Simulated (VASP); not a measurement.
Crystal: SiO2 (Quartz).

```xyz
9
Lattice="4.9493 0.0000 0.0000 -2.4746 4.2862 0.0000 0.0000 0.0000 5.4444" Properties=species:S:1:pos:R:3 pbc="T T T"
Si    0.1494    4.2862    1.8148
Si   -1.3120    2.2725    3.6296
Si    1.1626    2.0138    0.0000
O    -0.3036    1.7693    4.7992
O     1.0942    3.1386    1.1696
O    -0.7906    3.6645    2.9844
O     1.6841    0.6217    0.6452
O     2.1710    2.5169    4.2748
O     3.5688    1.1476    2.4600
```

Program: VASP 6.6.1. Alike in all runs: potentials or basis VASP PAW PBE potentials, release 64 (Si, O); no spin polarisation; cell as given; cutoff (eV) 520; smearing gaussian 0.03 eV. Hardware: 4 MPI ranks on Intel(R) Xeon(R) 6975P-C (Granite Rapids) (shared host).

Problem. Order these runs on this cell by their wall time, lowest first.
A. task optical spectrum; level PBE; k mesh 6 × 6 × 5
B. task dielectric tensor; level PBE; k mesh 9 × 9 × 7; monkhorst-Pack mesh no
C. task band structure; level r2SCAN; k mesh 6 × 6 × 5
D. task band structure; level PBE; k mesh 6 × 6 × 5

Solution. A (28 s), D (77 s), C (250 s), B (690 s).

Caveats: spectra need much finer meshes, so this one isn't converged (some runs); independent-particle spectra lack excitons (some runs).
